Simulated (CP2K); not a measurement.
ReSe2:

```xyz
12
Lattice="6.6065 0.0000 0.0000 -3.2505 5.8811 0.0000 -1.7332 -1.2021 6.3880" Properties=species:S:1:pos:R:3 pbc="T T T"
Re   -1.4743    3.4930    3.2304
Re    3.0970    1.1860    3.1576
Re    1.4531    3.4964    3.2342
Re    0.1697    1.1826    3.1537
Se   -3.2875    4.8131    1.8595
Se    4.9103   -0.1341    4.5284
Se   -3.3100    2.8169    4.9698
Se    4.9327    1.8621    1.4181
Se   -0.0416    2.8296    4.9647
Se    1.6643    1.8494    1.4232
Se    0.0158    4.8131    1.8595
Se    1.6070   -0.1341    4.5284
```

Base run:

| Quantity | Value |
| --- | --- |
| Program | CP2K 2026.2 |
| Functional | revPBE |
| Potentials or basis | POTENTIAL_UZH Re GTH-PBE-q15, Se GTH-PBE-q6; DZVP-MOLOPT-PBE-GTH basis |
| Density cutoff | 9184 eV |
| k mesh | 4 × 4 × 3 |
| Occupations | fermi-dirac, width 0.05 eV |
| Spin | no spin polarisation |

Its results: band gap on the k mesh 0.73 eV, indirect (least direct gap 0.92 eV); pressure 9.3 GPa; largest force 3.161 eV/Å.

**Question.** The run is repeated on the same cell with these changes: functional from revPBE to TPSS. What comes out?

**Answer.** Band gap on the k mesh 0.75 eV, indirect (least direct gap 0.93 eV); pressure 7.8 GPa; largest force 3.374 eV/Å.

Caveats: the potentials were made for another functional, which shifts forces and pressure; spin-orbit coupling is left out, which moves the levels of the heavy elements; the basis of atomic orbitals isn't converged, which shifts pressures, moduli and gaps; an odd mesh through Γ misses points on the zone boundary, where band edges often lie (some runs).

Wall times with 12 atoms in the input: revPBE single point, 1.8 min; TPSS band structure, 4.7 min. They ran on one thread of Arm Neoverse V2. Launch command of the longer: `OMP_NUM_THREADS=1 cp2k.psmp -i rese2_bands.inp -o rese2_bands.out`. The times give a sense of scale, and aren't a controlled comparison. The hosts were shared with other jobs, which can slow a run.
